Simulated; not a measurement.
Runs of the program on ZnCdSe2. It takes space group P-4m2 (No. 115, tetragonal). The conventional cell has a = 4.150 Å, b = 4.150 Å, c = 5.962 Å, α = 90.00°, β = 90.00°, γ = 90.00°. Cd (site symmetry -4m2) is surrounded by 4 Se at 2.64 Å. Se (site symmetry 2mm) has 2 Zn at 2.47 Å and 2 Cd at 2.64 Å as nearest neighbours. Zn (site symmetry -4m2) has 4 Se at 2.47 Å as nearest neighbours. The cell comes from a database or a generator and needn't be the stable form of this composition.

```tsv
level	gap on the mesh (eV)	pressure (GPa)	largest force (eV/Å)
r2SCAN	1.31	-0.1	0.01
PBE	0.78	1.7	0.03
LDA	(b)	-3.3	0.07
PBEsol	(a)	-1.2	0.05
```

Alike in all rows: task band structure; potentials or basis all-electron LAPW, scalar-relativistic; no spin polarisation; cell as given; k mesh 7 × 7 × 5; cutoff (eV) 280; smearing fermi-dirac 0.05 eV; basis error allowed 0.002 eV/atom.

Estimate the missing entries.

(a) 0.66; (b) 0.52.

A k mesh can miss the band edges, and the runs leave out spin-orbit coupling on Cd, Se.

Wall times with 4 atoms in the input: PBE band structure, 45 s; PBEsol band structure, 49 s; LDA band structure, 54 s; r2SCAN band structure, 55 s. They ran on 2 threads of Intel Xeon at 2.7 GHz. Each time covers all that its run computed. The hosts were shared, so the times are rough. The program was a development build.
